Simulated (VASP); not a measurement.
# RPA pressure from two volumes: exchange kernel truncated while the correlation step keeps its own

Each of these inputs has this fault, where another one for the same material works. The last column compares the two results.

| Material | What happens |
|---|---|
| Pt, Fm-3m (no. 225) | RPA pressure 1.06 in place of -0.01 GPa |
| Au, Im-3m (no. 229) | RPA pressure -9.69 in place of -11.52 GPa |
| Rh, Fm-3m (no. 225) | RPA pressure 4.62 in place of 3.56 GPa |
| Mg, Im-3m (no. 229) | little changes: RPA pressure within 0.5 GPa |
| Li, Im-3m (no. 229) | little changes: RPA pressure within 0.5 GPa |
| Al, Im-3m (no. 229) | little changes: RPA pressure within 0.5 GPa |
| Be, Im-3m (no. 229) | little changes: RPA pressure within 0.5 GPa |

The input for Pt that works:

INCAR.step1:
```
SYSTEM = Pt
ISMEAR = 0
SIGMA = 0.1
EDIFF = 1E-8
PREC = Accurate
LASPH = .TRUE.
LREAL = .FALSE.
LCHARG = .FALSE.
ENCUT = 250
GGA = PE
LWAVE = .TRUE.
ALGO = Normal
KPAR = 4
```

INCAR.step2:
```
SYSTEM = Pt
ISMEAR = 0
SIGMA = 0.1
EDIFF = 1E-8
PREC = Accurate
LASPH = .TRUE.
LREAL = .FALSE.
LCHARG = .FALSE.
ENCUT = 250
GGA = PE
ALGO = Eigenval
NELM = 1
LWAVE = .FALSE.
PRECFOCK = Fast
LHFCALC = .TRUE.
AEXX = 1.0
ALDAC = 0.0
AGGAC = 0.0
KPAR = 4
```

INCAR.step3:
```
SYSTEM = Pt
ISMEAR = 0
SIGMA = 0.1
EDIFF = 1E-8
PREC = Accurate
LASPH = .TRUE.
LREAL = .FALSE.
LCHARG = .FALSE.
ENCUT = 250
GGA = PE
ALGO = ACFDT
NOMEGA = 16
LWAVE = .FALSE.
PRECFOCK = Fast
ESF_SPLINES = .TRUE.
```

KPOINTS:
```
Automatic mesh
0
Gamma
  6 6 6
  0 0 0
```

POSCAR.step1:
```
Pt
1.0
    0.0000000000      1.9410915750      1.9410915750
    1.9410915750      0.0000000000      1.9410915750
    1.9410915750      1.9410915750      0.0000000000
Pt
1
Direct
    0.0000000000      0.0000000000      0.0000000000
```

POSCAR.step4:
```
Pt
1.0
    0.0000000000      1.9803161142      1.9803161142
    1.9803161142      0.0000000000      1.9803161142
    1.9803161142      1.9803161142      0.0000000000
Pt
1
Direct
    0.0000000000      0.0000000000      0.0000000000
```

Commands (each step's output is kept before the next begins):
```
cat potpaw_PBE.64/Pt_GW/POTCAR > POTCAR
cp INCAR.step1 INCAR
cp POSCAR.step1 POSCAR
mpirun -np 4 vasp_std > vasp.out
cp INCAR.step2 INCAR
mpirun -np 4 vasp_std > vasp.out
rm WAVECAR CHG
cp INCAR.step3 INCAR
mpirun -np 4 vasp_std > vasp.out
rm WAVECAR CHG
cp INCAR.step1 INCAR
cp POSCAR.step4 POSCAR
mpirun -np 4 vasp_std > vasp.out
cp INCAR.step2 INCAR
mpirun -np 4 vasp_std > vasp.out
rm WAVECAR CHG
cp INCAR.step3 INCAR
mpirun -np 4 vasp_std > vasp.out
```

Changes against the working input:
```
(steps 2 and 5)
+ HFRCUT = -1
```

The working inputs serve as the yardstick here. Their own meshes and cutoffs needn't be converged.

Timing: 21 timed runs behind this took 40 s to 82 min of wall time each (median 2.3 min), on 4 to 8 MPI ranks of various AMD EPYC and Intel Xeon processors. The hosts were shared, so the times are rough.
